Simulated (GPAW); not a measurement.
# Al3Pd2 (P-3m1) in GPAW: a series of runs

One crystal, Al3Pd2, is run at these levels: PBEsol, LDA; tasks: band structure.

Everything below comes from runs of GPAW 26.7.0. Logs are shortened: lines on timing, memory, paths and dates and some standing lists are left out, and cuts for length are marked. The log counts tension as positive stress, the text compression.

## (1) The crystal as given

Symmetry: P-3m1, No. 164, trigonal system. The conventional cell has a = 4.212 Å, b = 4.212 Å, c = 5.172 Å, α = 90.00°, β = 90.00°, γ = 120.00°. Pd (site symmetry 3m) is surrounded by 8 Al at 2.52 to 2.65 Å. Al (site symmetry 3m) is surrounded by 5 Pd at 2.52 to 2.65 Å and 3 Al at 2.86 Å. Al (site symmetry -3m) has 6 Pd at 2.56 Å as nearest neighbours.

The cell comes from a database or a generator and needn't be the stable form of this composition.

## (2) Band structure, PBEsol

Contents of run.py:

```python
from ase import Atoms
from ase.dft.bandgap import bandgap
from ase.io import write
from ase.units import GPa
from gpaw import GPAW, PW, setup_paths

setup_paths.insert(0, '.')

atoms = Atoms(['Pd', 'Pd', 'Al', 'Al', 'Al'],
              cell=[[4.2121535368, 0.0, 0.0],
                    [-2.1060767684, 3.6478319675, 0.0],
                    [0.0, 0.0, 5.17238445]],
              scaled_positions=[[0.6666666667, 0.3333333333, 0.8431275],
                                [0.3333333333, 0.6666666667, 0.1568725],
                                [0.6666666667, 0.3333333333, 0.35507108],
                                [0.3333333333, 0.6666666667, 0.64492892],
                                [0.0, 0.0, 0.0]],
              pbc=True)

calc = GPAW(mode=PW(600),
            xc='PBEsol',
            kpts={'size': (6, 6, 4), 'gamma': True},
            occupations={'name': 'fermi-dirac', 'width': 0.05},
            nbands=38,
            convergence={'density': 1e-05, 'energy': 1e-05},
            maxiter=150,
            txt='gpaw.txt')
atoms.calc = calc
energy = atoms.get_potential_energy()
forces = atoms.get_forces()
stress = atoms.get_stress()
calc.write('gs.gpw')
write('result.traj', atoms)
print(f'Energy: {energy:.6f} eV')
print('Forces (eV/A):')
print(forces.round(4))
print('Stress (GPa):', (stress / GPa).round(3))
print('Fermi level:', round(calc.get_fermi_level(), 4), 'eV')
print(f'Gap: {bandgap(calc)[0]:.4f} eV, direct: {bandgap(calc, direct=True)[0]:.4f} eV')

path = atoms.cell.bandpath('GMKGALHA,LM,KH', npoints=100, eps=1e-4)
bs_calc = calc.fixed_density(kpts=path, symmetry='off', nbands=56,
                             convergence={'bands': 'CBM+6.0', 'eigenstates': 1e-6}, txt='bands.txt')
bs = bs_calc.band_structure()
bs.write('bs.json')
print(f'Gap on the path: {bandgap(bs_calc)[0]:.4f} eV')
```

Potentials or basis: PAW data sets generated in the run's folder for this functional, pw.

Launch:

```console
gpaw-setup -f PBEsol Al Pd
OMP_NUM_THREADS=1 python run.py
```

gpaw.txt:

```text
__  _  _
 | _ |_)|_||  |
 |__||  | ||/\| - 26.7.0

Input parameters:
  mode=PW(ecut=600.0),
  convergence={'density': 1e-05, 'energy': 1e-05},
  kpts=MonkhorstPack(size=(6, 6, 4), gamma=True),
  maxiter=150,
  nbands=38,
  occupations=Occupations(name='fermi-dirac', width=0.05),
  xc=XC(name='PBEsol')

Diagonalizing LCAO Hamiltonian
Converting LCAO to pw mode

             Pd
         Al

             Al
         Pd

       Al

Atoms  # Å, Bohr magnetons
|   | symbol |         x |        y |        z |    initial magnetic moments |
|---|--------|-----------|----------|----------|-----------------------------|
| 0 |     Pd |  2.106077 | 1.215944 | 4.360980 | ( 0.0000,  0.0000,  0.0000) |
| 1 |     Pd | -0.000000 | 2.431888 | 0.811405 | ( 0.0000,  0.0000,  0.0000) |
| 2 |     Al |  2.106077 | 1.215944 | 1.836564 | ( 0.0000,  0.0000,  0.0000) |
| 3 |     Al | -0.000000 | 2.431888 | 3.335820 | ( 0.0000,  0.0000,  0.0000) |
| 4 |     Al |  0.000000 | 0.000000 | 0.000000 | ( 0.0000,  0.0000,  0.0000) |

Unit cell  # Å
| periodic |         x |        y |        z |  lengths |     angles |
|----------|-----------|----------|----------|----------|------------|
|      yes |  4.212154 | 0.000000 | 0.000000 | 4.212154 |  90.000000 |
|      yes | -2.106077 | 3.647832 | 0.000000 | 4.212154 |  90.000000 |
|      yes |  0.000000 | 0.000000 | 5.172384 | 5.172384 | 120.000000 |

Number of symmetries: 12
Symmetry operations  # r_c * U_cc + t_c -> r_c
|    | kind |            matrix            |
|----|------|------------------------------|
|  0 |  σ   |  1, 1, 0,  0,-1, 0,  0, 0, 1 |
|  1 |  S6  |  1, 1, 0, -1, 0, 0,  0, 0,-1 |
|  2 |  E   |  1, 0, 0,  0, 1, 0,  0, 0, 1 |
|  3 |  C2  |  1, 0, 0, -1,-1, 0,  0, 0,-1 |
|  4 |  C2  |  0, 1, 0,  1, 0, 0,  0, 0,-1 |
|  5 |  C3  |  0, 1, 0, -1,-1, 0,  0, 0, 1 |
|  6 |  S6  |  0,-1, 0,  1, 1, 0,  0, 0,-1 |
|  7 |  σ   |  0,-1, 0, -1, 0, 0,  0, 0, 1 |
|  8 |  σ   | -1, 0, 0,  1, 1, 0,  0, 0, 1 |
|  9 |  i   | -1, 0, 0,  0,-1, 0,  0, 0,-1 |
| 10 |  C3  | -1,-1, 0,  1, 0, 0,  0, 0, 1 |
| 11 |  C2  | -1,-1, 0,  0, 1, 0,  0, 0,-1 |

BZ-sampling:
  Number of BZ points: 144
  Number of IBZ points: 24

  Monkhorst-Pack size: [6, 6, 4]
  Monkhorst-Pack shift: [0.08333333333333333, 0.08333333333333333, 0.125]

K-points  # in reciprocal-cell coordinates
|     |                                coordinates |     weight |
|-----|--------------------------------------------|------------|
|   0 | (  0.00000000,   0.00000000,   0.00000000) | 0.00694444 |
|   1 | (  0.00000000,   0.00000000,   0.25000000) | 0.01388889 |
|   2 | (  0.00000000,   0.00000000,   0.50000000) | 0.00694444 |
|   3 | (  0.16666667,   0.00000000,  -0.25000000) | 0.04166667 |
|   4 | (  0.16666667,   0.00000000,   0.00000000) | 0.04166667 |
|   5 | (  0.16666667,   0.00000000,   0.25000000) | 0.04166667 |
|   6 | (  0.16666667,   0.00000000,   0.50000000) | 0.04166667 |
|   7 | (  0.33333333,  -0.16666667,   0.00000000) | 0.04166667 |
|   8 | (  0.33333333,  -0.16666667,   0.25000000) | 0.08333333 |
|   9 | (  0.33333333,  -0.16666667,   0.50000000) | 0.04166667 |
| ... |                                            |            |
|  23 | (  0.50000000,   0.50000000,   0.50000000) | 0.02083333 |

Plane wave coefficients: 2684
Cutoff: 600.0 eV

Spin-components: 1 (collinear spins)
Bands:           38
Projectors:      27
Spin-degeneracy: 2
Datatype:        complex128

Parallelization:
  kpt:    1
  domain: 1
  band:   1

Density:
  Valence electrons: 41.0
  Components: 1
  Grid points: [24 24 30]
  Charge: 0.0  # |e|

Potential:
  Grid points: [24 24 30]

species:
  Pd:
    name:    Palladium
    Z:       46.0
    valence: 16
    core:    30
    charge:  0.0  # [|e|]
    compensation charges:
      type: gauss
      rc: 0.38  # [Å]
      lmax: 2
    cutoffs:
      filter: 2.38  # [Å]
      core: 2.28  # [Å]
    projectors
    | kind |    occ | energy [eV] | rcut [Å] |
    |------|--------|-------------|----------|
    |   5s |  0.000 |      -3.290 |    1.228 |
    |   4p |  6.000 |     -51.151 |    1.360 |
    |   5p |  0.000 |      -0.235 |    1.360 |
    |   4d | 10.000 |      -4.049 |    1.228 |
    |    s |        |      23.922 |    1.228 |
    |    d |        |      23.162 |    1.228 |

    Using partial waves for Pd as LCAO basis

  Al:
    name:    Aluminium
    Z:       13.0
    valence: 3
    core:    10
    charge:  0.0  # [|e|]
    compensation charges:
      type: gauss
      rc: 0.34  # [Å]
      lmax: 2
    cutoffs:
      filter: 1.91  # [Å]
      core: 2.36  # [Å]
    projectors
    | kind |    occ | energy [eV] | rcut [Å] |
    |------|--------|-------------|----------|
    |   3s |  2.000 |      -7.715 |    1.085 |
    |   3p |  1.000 |      -2.689 |    1.085 |
    |    s |        |      19.497 |    1.085 |
    |    p |        |      24.522 |    1.085 |
    |    d |        |       0.000 |    1.085 |

    Using partial waves for Al as LCAO basis

Reference energy: -294091.583552  # eV

eigensolver:
  PPCG
  Converge bands: occupied
  niter=2

density mixing:
  MSR1-Mixer
  Pratt-step length: 0.05
  Maximum mixing coefficient: 0.75
  Old densities: 10
  SVD Regularization: 0.005
  Good broyden scale: 1.0
  Trust region scale: 1.0
  Backstep threshold: 4.0
  History deletion threshold: 6.0
  Fourier metric: weight=20.0, sigma=0.015

occupation numbers:
  Fermi-Dirac:
    width: 0.0500  # eV

poisson solver:
  ecut: 4800.0  # eV

xc functional:
  name: PBEsol with 2 nearest neighbor stencil

convergence criteria:
- Maximum integral of absolute [dens]ity change: 1e-05 electrons / valence electron
- Maximum [total energy] change in last 3 cyles: 1e-05 eV / valence electron
- Maximum integral of absolute [eigenst]ate change: 4e-08 eV^2 / valence electron
maximum number of iterations: 150

SCF iterations
|iter     | |      energy | eigst |  dens |
|---------|-|-------------|-------|-------|
|iter:   1| |  -32.257828 | +0.82 |       |
|iter:   2| |  -29.542128 | -1.20 | -0.75 |
|iter:   3| |  -25.486377 | -0.52 | -0.83 |
|iter:   4| |  -25.404416 | -2.35 | -1.55 |
|iter:   5| |  -25.359220 | -2.59 | -1.66 |
|iter:   6| |  -25.358006 | -3.93 | -2.43 |
|iter:   7| |  -25.358073 | -4.69 | -2.94 |
|iter:   8| |  -25.358049c| -5.67 | -3.44 |
|iter:   9| |  -25.358050c| -6.72 | -4.07 |
|iter:  10| |  -25.358050c| -7.34 | -4.44 |
|iter:  11| |  -25.358050c| -7.66c| -5.19c|

Converged in 11 steps
Energy contributions relative to reference atoms: (reference = -294091.583552)

Energy contributions:
  Kinetic:           2.067853
  Coulomb:          -7.759565
  Zero:             -0.125022
  External:          0.000000
  Xc:              -19.537398
  Entropy:          -0.007837
  Spinorbit:         0.000000
  ----------------------------
  Free energy:     -25.361969
  Extrapolated:    -25.358050

dipole moment: (-3.609600, -6.252011, -8.864938)  # |e|*Ang

Fermi level: 8.233
Eigenvalues  # (at kpt = [0.000, 0.000, 0.000])
| band index |      eig [eV] | occ [0-2] |
|------------|---------------|-----------|
|          0 |       -43.073 |     2.000 |
|        ... |               |           |
|         11 |         3.279 |     2.000 |
|         12 |         3.279 |     2.000 |
|         13 |         4.341 |     2.000 |
|         14 |         4.341 |     2.000 |
|         15 |         5.174 |     2.000 |
|         16 |         5.174 |     2.000 |
[... 8 lines left out ...]
|         25 |        13.845 |     0.000 |
|         26 |        13.845 |     0.000 |
|        ... |               |           |
|         37 |        24.000 |     0.000 |

No gap
No difference between direct/indirect transitions

Forces  # eV/Ang
|        x |        y |        z |
|----------|----------|----------|
| -0.00000 | -0.00000 |  0.03711 |  # Pd   0
|  0.00000 |  0.00000 | -0.03711 |  # Pd   1
|  0.00000 |  0.00000 | -0.03249 |  # Al   2
| -0.00000 |  0.00000 |  0.03249 |  # Al   3
| -0.00000 |  0.00000 |  0.00000 |  # Al   4

Stress tensor  # eV/Ang^3
|         x |         y |         z |
|-----------|-----------|-----------|
| -0.002491 |  0.000000 |  0.000000 |
|  0.000000 | -0.002491 | -0.000000 |
|  0.000000 | -0.000000 |  0.014800 |

# Writing to gs.gpw (mode='')
```

Wall time 4.5 min (1 thread of Arm Neoverse V1, shared host); peak memory 0.55 GiB.

What came out:

```
Free energy             : -25.3620 eV
Pressure                : -0.5 GPa
Largest force           : 0.037 eV/Å
Band gap along the path : none (metal or under the smearing width)
```

Forces on the atoms (eV/Å):
```
Pd   0.000  0.000  0.037
Pd   0.000  0.000 -0.037
Al   0.000  0.000 -0.032
Al   0.000  0.000  0.032
Al   0.000  0.000  0.000
```

Levels at the corners of the path, in eV from the Fermi level:
```csv
point,band 17,band 18,band 19,band 20,band 21,band 22,band 23,band 24,band 25,band 26
Γ,-3.06,-2.24,-2.18,1.26,1.26,3.13,3.41,3.41,4.11,5.61
M,-3.34,-2.96,-2.09,-2.08,-1.46,1.23,1.92,2.57,4.19,5.28
K,-3.59,-3.56,-3.56,-1.01,-1.01,0.89,2.31,2.31,2.53,6.25
Γ,-3.06,-2.24,-2.18,1.26,1.26,3.13,3.41,3.41,4.11,5.61
A,-3.16,-3.16,2.29,2.32,2.32,3.16,3.16,3.23,3.49,4.26
L,-3.34,-3.21,-2.99,-1.89,-0.41,1.46,1.91,3.42,5.45,6.05
H,-3.12,-3.12,-2.59,-2.35,-2.35,-0.43,4.79,6.10,6.10,7.04
A,-3.16,-3.16,2.29,2.32,2.32,3.16,3.16,3.23,3.49,4.26
L,-3.34,-3.21,-2.99,-1.89,-0.41,1.46,1.91,3.42,5.45,6.05
M,-3.34,-2.96,-2.09,-2.08,-1.46,1.23,1.92,2.57,4.19,5.28
K,-3.59,-3.56,-3.56,-1.01,-1.01,0.89,2.31,2.31,2.53,6.25
H,-3.12,-3.12,-2.59,-2.35,-2.35,-0.43,4.79,6.10,6.10,7.04
```

## (3) Band structure, LDA

Edit run.py of step 2 so:

```diff
@@ -4,5 +4,3 @@
 from ase.units import GPa
-from gpaw import GPAW, PW, setup_paths
-
-setup_paths.insert(0, '.')
+from gpaw import GPAW, PW
 
@@ -20,3 +18,3 @@
 calc = GPAW(mode=PW(600),
-            xc='PBEsol',
+            xc='LDA',
             kpts={'size': (6, 6, 4), 'gamma': True},
```

Potentials or basis: the program's PAW data sets (release 1.2.1) made for this functional, pw.

Launch:

```console
OMP_NUM_THREADS=1 python run.py
```

It took 4.4 min on 1 thread of Arm Neoverse V1, shared host; peak memory 0.55 GiB.

Results (log left out):

| Quantity | Value |
| --- | --- |
| Free energy | -27.0499 eV |
| Pressure | -4.1 GPa |
| Largest force | 0.064 eV/Å |
| Band gap along the path | none (metal or under the smearing width) |

Forces in eV/Å, atoms in the order of the input:
```
Pd   0.000  0.000  0.046
Pd   0.000  0.000 -0.046
Al   0.000  0.000 -0.064
Al   0.000  0.000  0.064
Al   0.000  0.000  0.000
```

Stress tensor (GPa, compression positive):
```
-3.14  0.00  0.00
 0.00 -3.14  0.00
 0.00  0.00 -6.14
```

Levels at the corners of the path, in eV from the Fermi level:
| point | band 18 | band 19 | band 20 | band 21 | band 22 | band 23 | band 24 | band 25 |
| --- | --- | --- | --- | --- | --- | --- | --- | --- |
| Γ | -2.26 | -2.19 | 1.24 | 1.24 | 3.04 | 3.42 | 3.42 | 3.98 |
| M | -2.97 | -2.08 | -2.08 | -1.48 | 1.20 | 1.86 | 2.58 | 4.17 |
| K | -3.58 | -3.58 | -1.02 | -1.02 | 0.89 | 2.25 | 2.25 | 2.52 |
| Γ | -2.26 | -2.19 | 1.24 | 1.24 | 3.04 | 3.42 | 3.42 | 3.98 |
| A | -3.17 | 2.12 | 2.29 | 2.29 | 3.16 | 3.16 | 3.23 | 3.44 |
| L | -3.22 | -3.00 | -1.90 | -0.41 | 1.45 | 1.89 | 3.37 | 5.42 |
| H | -3.14 | -2.60 | -2.37 | -2.37 | -0.42 | 4.77 | 6.07 | 6.07 |
| A | -3.17 | 2.12 | 2.29 | 2.29 | 3.16 | 3.16 | 3.23 | 3.44 |
| L | -3.22 | -3.00 | -1.90 | -0.41 | 1.45 | 1.89 | 3.37 | 5.42 |
| M | -2.97 | -2.08 | -2.08 | -1.48 | 1.20 | 1.86 | 2.58 | 4.17 |
| K | -3.58 | -3.58 | -1.02 | -1.02 | 0.89 | 2.25 | 2.25 | 2.52 |
| H | -3.14 | -2.60 | -2.37 | -2.37 | -0.42 | 4.77 | 6.07 | 6.07 |
